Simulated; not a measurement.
# Li2Se (Fm-3m): convergence with smearing width

Aim: find how far smearing width must go before the results for Li2Se settle, at PBE. This setting moves, with any that are tied to it; all else stays.

Program: an electronic-structure code. These are calculated values, not measurements. Logs are shortened: lines on timing, memory, paths and dates and some standing lists are left out, and cuts for length are marked.

## Step 1: The crystal as given

Symmetry: Fm-3m, No. 225, cubic system. Conventional cell: a = 6.005 Å, b = 6.005 Å, c = 6.005 Å, α = 90.00°, β = 90.00°, γ = 90.00°. Se (site symmetry m-3m) is surrounded by 8 Li at 2.60 Å. Li (site symmetry -43m) has 4 Se at 2.60 Å as nearest neighbours.

## Step 2: With smearing width 0.3 eV

input.yaml

```yaml
crystal:
  lattice:
    - [0.0, 3.0025, 3.0025]
    - [3.0025, 0.0, 3.0025]
    - [3.0025, 3.0025, 0.0]
  atoms:
    - { symbol: Se, position: [0.0, 0.0, 0.0] }
    - { symbol: Li, position: [0.75, 0.75, 0.75] }
    - { symbol: Li, position: [0.25, 0.25, 0.25] }
hamiltonian:
  xc: pbe
  pseudopotentials: { kind: nc, source: spms }
kpoints:
  mp_grid: { grid: [7, 7, 7] }
scf:
  occupations: { method: gaussian, width: 0.3 }
output:
  forces: true
  stress: true
  eigenvalues: true
```

Potentials or basis: SPMS NC.

Launch:

```sh
dft run input.yaml --threads 2 --pin off --max-ram 5632MiB --backend cpu --events-out ev --progress --plain --runs-dir out
```

What it wrote:

```text
Warning: RAYON_NUM_THREADS=2 ignored (pool sized by the plan → 2); use --threads N
Engine: dft, aarch64-unknown-linux-gnu
Pseudopotentials: kind: nc
Pseudopotential: Se, nc, valence charge 16, recommended cutoff 816.3415873796399 eV (normal), Se.nc.paw
Pseudopotential: Li, nc, valence charge 3, recommended cutoff 707.4960423956879 eV (normal), Li.nc.paw
Functional definition: PBE
  parameter kappa = 0.804
  parameter beta = 0.06672455060314922
  exchange = pbe_x(kappa = kappa, mu = beta*pi^2/3)
  correlation = pbe_c(beta = beta)
Crystal: 3 atoms, lattice volume = 54.135 Å³
Basis set: ecut = 816.3415873796399 eV, 2837 PW (Γ), exchange–correlation on 80×80×80 points (8 copies of the dense FFT grid, shifted against one another)
Bands: 15, of which v1, the nominal top of the filled ones, is band 11 counted from 1 (10 counted from 0)
Symmetry: 48 space group operations
Space group: Fm-3m (ITA 225), of the structure as read, at distance tolerance 3.8e-5 Å
k-points: 20 of 343
Non-local potential: Se, projectors of the file, l = 0: 2, l = 1: 2, l = 2: 2
Non-local potential: Li, projectors of the file, l = 0: 2, l = 1: 2
Initial density: superposition of atomic densities (chi_scale 0.1, normalization cell, long waves kept (reshape's long-wave potential 0.00 eV rms))
Initial wavefunctions: pseudopotential atomic-orbital guess
Functional: x = pbe(κ = 0.804, μ = 0.2195149727645171), c = pbe(β = 0.06672455060314922)
SCF iter   1: F=—  HF=-3513.470071 eV  |F-HF|=—  |Δ(HF+E_count)|=         —  Δρ=3.50e-2  dr2=4.89e-1  ethr=3.10e-3  ⟨swp⟩=5.0  Hψ=1565  notcnv=0
preconditioner: auto → none  [insulator: Δε(μ)=2.756 eV  Ē_g=10.084 eV  σ=0.300 eV  W_gap=1.00  n_scr=14 (ndim 8)  ℏωp=14.3 eV  f_vac=0.000  D(μ)=0.00/eV (n_scr^D=0)  ε∞_Penn≈3.0]
SCF iter   2: F=—  HF=-3513.293706 eV  |F-HF|=—  |Δ(HF+E_count)|=   1.76e-1  Δρ=1.35e-2  dr2=8.41e-2  ethr=2.22e-3  ⟨swp⟩=2.6  Hψ=583  notcnv=0
SCF iter   3: F=—  HF=-3513.285158 eV  |F-HF|=—  |Δ(HF+E_count)|=   8.55e-3  Δρ=3.72e-3  dr2=5.65e-3  ethr=3.82e-4  ⟨swp⟩=2.1  Hψ=423  notcnv=0
SCF iter   4: F=—  HF=-3513.286224 eV  |F-HF|=—  |Δ(HF+E_count)|=   1.07e-3  Δρ=9.39e-4  dr2=1.70e-4  ethr=2.57e-5  ⟨swp⟩=3.0  Hψ=523  notcnv=0
SCF iter   5: F=—  HF=-3513.286346 eV  |F-HF|=—  |Δ(HF+E_count)|=   1.22e-4  Δρ=1.06e-4  dr2=6.26e-6  ethr=7.73e-7  ⟨swp⟩=3.0  Hψ=520  notcnv=0
SCF iter   6: F=—  HF=-3513.286343 eV  |F-HF|=—  |Δ(HF+E_count)|=   2.36e-6  Δρ=2.28e-5  dr2=1.68e-7  ethr=2.84e-8  ⟨swp⟩=2.0  Hψ=520  notcnv=0
SCF iter   7: F=-3513.286343 eV  HF=-3513.286343 eV  |F-HF|=6.41e-9  |Δ(HF+E_count)|=   4.95e-8  Δρ=5.36e-6  dr2=1.18e-8  ethr=4.55e-10  ⟨swp⟩=6.8  Hψ=1368  notcnv=0
SCF 1 converged in 7 iterations: F = -3513.286343 eV  dr2 = 1.18e-8
SCF converged after 7 iterations
Free energy (F): -3513.286343 eV
Harris-Foulkes:  -3513.286343 eV  (|F-HF|=6.41e-9)
Internal energy: -3513.286343 eV  (E = F + TS)
E sigma→0 (E₀):  -3513.286343 eV
Fermi energy:    5.410661 eV
--- Per-component energies (eV) ---
  E_band       = -581.231081
  E_kinetic    = 2031.990496
  E_local      = -2751.724303  (includes V_loc(G=0)·N_el)
  E_nonlocal   = -1501.417782
  E_hartree    = 1094.073766
  E_xc         = -671.872448
  E_vxc        = -548.220677  (∫ρ·V_xc dr)
  E_ewald      = -1714.336072
  E_smearing   = -0.000000  (= −TS)
  E_closure    = -0.000000  (closes the sum)
  Σ components = -3513.286343   (vs F -3513.286343, Δ=0.00e0)
--- Forces (eV/Å), atoms counted from 1 ---
  atom   1  Se    -0.00000000    -0.00000000    -0.00000000
  atom   2  Li     0.00000000     0.00000000    -0.00000000
  atom   3  Li     0.00000000     0.00000000    -0.00000000
  max |Σ_I F_I| component: 1.16e-17 eV/Å
--- Stress (GPa, compression-positive) ---
        0.083188       0.000000       0.000000
        0.000000       0.083188       0.000000
        0.000000       0.000000       0.083188
  P = ⅓ Tr σ = 0.0832 GPa (0.832 kbar)
--- Band table (eV; the first three rows and the last of 20) ---
  k-point 0: bands = ["-41.8431", "-41.8431", "-41.8431", "-41.8352", "-41.8352", "-40.8225", "-40.7987", "-7.5325", "3.8625", "3.8625", "3.8625", "7.2326", "9.4979", "9.4979", "9.4979"]
  k-point 1: bands = ["-41.8433", "-41.8431", "-41.8431", "-41.8352", "-41.8352", "-40.8212", "-40.7996", "-7.4703", "3.0566", "3.7459", "3.7459", "7.8287", "9.7835", "9.7835", "9.9647"]
  k-point 2: bands = ["-41.8436", "-41.8431", "-41.8431", "-41.8352", "-41.8352", "-40.8177", "-40.8025", "-7.3213", "1.8275", "3.5179", "3.5179", "8.5242", "10.0454", "10.0454", "11.0102"]
  k-point 19: bands = ["-41.8437", "-41.8435", "-41.8429", "-41.8352", "-41.8352", "-40.8101", "-40.8088", "-7.0641", "1.7643", "1.9180", "2.4895", "8.7336", "10.5277", "11.8037", "12.3737"]
```

Run time: 1 s. Hardware: 2 threads of Arm Neoverse V2, shared host; peak memory 0.3 GiB.

Results:

```
Free energy            : -3513.2863 eV
Pressure               : 0.1 GPa
Band gap on the k mesh : 3.11 eV, indirect (least direct gap 3.37 eV)
```

## Step 3: With smearing width 0.2 eV

Edit input.yaml of step 2 so:

```diff
@@ -15,3 +15,3 @@
 scf:
-  occupations: { method: gaussian, width: 0.3 }
+  occupations: { method: gaussian, width: 0.2 }
 output:
```

Potentials or basis: SPMS NC.

Launch:

```sh
dft run input.yaml --threads 2 --pin off --max-ram 5632MiB --backend cpu --events-out ev --progress --plain --runs-dir out
```

Wall time 1 s (2 threads of Arm Neoverse V2, shared host); peak memory 0.3 GiB.

Results:

```
Free energy            : -3513.2863 eV
Pressure               : 0.1 GPa
Band gap on the k mesh : 3.11 eV, indirect (least direct gap 3.37 eV)
```

## Step 4: With smearing width 0.15 eV

Edit input.yaml of step 3 so:

```diff
@@ -15,3 +15,3 @@
 scf:
-  occupations: { method: gaussian, width: 0.2 }
+  occupations: { method: gaussian, width: 0.15 }
 output:
```

Launch:

```sh
dft run input.yaml --threads 2 --pin off --max-ram 5632MiB --backend cpu --events-out ev --progress --plain --runs-dir out
```

Run time: 1 s. Hardware: 2 threads of Arm Neoverse V2, shared host; peak memory 0.3 GiB.

Results:

```yaml
Free_energy: -3513.2863 eV
Pressure: 0.1 GPa
Band_gap_on_the_k_mesh: 3.11 eV, indirect (least direct gap 3.37 eV)
```

## Step 5: With smearing width 0.1 eV

Edit input.yaml of step 4 so:

```diff
@@ -15,3 +15,3 @@
 scf:
-  occupations: { method: gaussian, width: 0.15 }
+  occupations: { method: gaussian, width: 0.1 }
 output:
```

Launch:

```sh
dft run input.yaml --threads 2 --pin off --max-ram 5632MiB --backend cpu --events-out ev --progress --plain --runs-dir out
```

Wall time 1 s (2 threads of Arm Neoverse V2, shared host); peak memory 0.3 GiB.

Results:

```
Free energy            : -3513.2863 eV
Pressure               : 0.1 GPa
Band gap on the k mesh : 3.11 eV, indirect (least direct gap 3.37 eV)
```

## Step 6: With smearing width 0.05 eV

Edit input.yaml of step 5 so:

```diff
@@ -15,3 +15,3 @@
 scf:
-  occupations: { method: gaussian, width: 0.1 }
+  occupations: { method: gaussian, width: 0.05 }
 output:
```

Potentials or basis: SPMS NC.

Launch:

```sh
dft run input.yaml --threads 2 --pin off --max-ram 5632MiB --backend cpu --events-out ev --progress --plain --runs-dir out
```

Run time: 1.1 s. Hardware: 2 threads of Arm Neoverse V2, shared host; peak memory 0.3 GiB.

The run converged. Its results:

```
Free energy            : -3513.2863 eV
Pressure               : 0.1 GPa
Band gap on the k mesh : 3.11 eV, indirect (least direct gap 3.37 eV)
```

## Step 7: With smearing width 0.025 eV

Edit input.yaml of step 6 so:

```diff
@@ -15,3 +15,3 @@
 scf:
-  occupations: { method: gaussian, width: 0.05 }
+  occupations: { method: gaussian, width: 0.025 }
 output:
```

Launch:

```sh
dft run input.yaml --threads 2 --pin off --max-ram 5632MiB --backend cpu --events-out ev --progress --plain --runs-dir out
```

It took 1 s on 2 threads of Arm Neoverse V2, shared host; peak memory 0.3 GiB.

The run converged. Its results:

| Quantity | Value |
| --- | --- |
| Free energy | -3513.2863 eV |
| Pressure | 0.1 GPa |
| Band gap on the k mesh | 3.11 eV, indirect (least direct gap 3.37 eV) |

## Step 8: With smearing width 0.01 eV

Edit input.yaml of step 7 so:

```diff
@@ -15,3 +15,3 @@
 scf:
-  occupations: { method: gaussian, width: 0.025 }
+  occupations: { method: gaussian, width: 0.01 }
 output:
```

Launch:

```sh
dft run input.yaml --threads 2 --pin off --max-ram 5632MiB --backend cpu --events-out ev --progress --plain --runs-dir out
```

Run time: 1.1 s. Hardware: 2 threads of Arm Neoverse V2, shared host; peak memory 0.3 GiB.

Results (log left out):

```
Free energy            : -3513.2863 eV
Pressure               : 0.1 GPa
Band gap on the k mesh : 3.11 eV, indirect (least direct gap 3.37 eV)
```

## Step 9: With smearing width 0.005 eV

Edit input.yaml of step 8 so:

```diff
@@ -15,3 +15,3 @@
 scf:
-  occupations: { method: gaussian, width: 0.01 }
+  occupations: { method: gaussian, width: 0.005 }
 output:
```

Potentials or basis: SPMS NC.

Launch:

```sh
dft run input.yaml --threads 2 --pin off --max-ram 5632MiB --backend cpu --events-out ev --progress --plain --runs-dir out
```

It took 1.1 s on 2 threads of Arm Neoverse V2, shared host; peak memory 0.3 GiB.

The run converged. Its results:

- Free energy: -3513.2863 eV
- Pressure: 0.1 GPa
- Band gap on the k mesh: 3.11 eV, indirect (least direct gap 3.37 eV)

## Step 10: The series at a glance

| smearing width | energy less the tightest run, at zero smearing (meV/atom) | SCF cycles | CPU time (s) | peak memory (GiB) |
| --- | --- | --- | --- | --- |
| 0.3 eV | 0.00 | 7 | 2 | 0.3 |
| 0.2 eV | 0.00 | 7 | 1.9 | 0.3 |
| 0.15 eV | 0.00 | 7 | 2 | 0.3 |
| 0.1 eV | 0.00 | 7 | 2 | 0.3 |
| 0.05 eV | 0.00 | 7 | 2 | 0.3 |
| 0.025 eV | 0.00 | 7 | 2 | 0.3 |
| 0.01 eV | 0.00 | 7 | 2 | 0.3 |
| 0.005 eV | 0.00 | 7 | 2 | 0.3 |

Against the tightest run, the energy stays within 1 meV/atom from 0.3 eV on. The tightest run that finished is the yardstick and may itself not be fully converged.

Caveats: odd divisions of the mesh miss points on the zone boundary, where band edges often lie, so the gap on the mesh can be too wide.
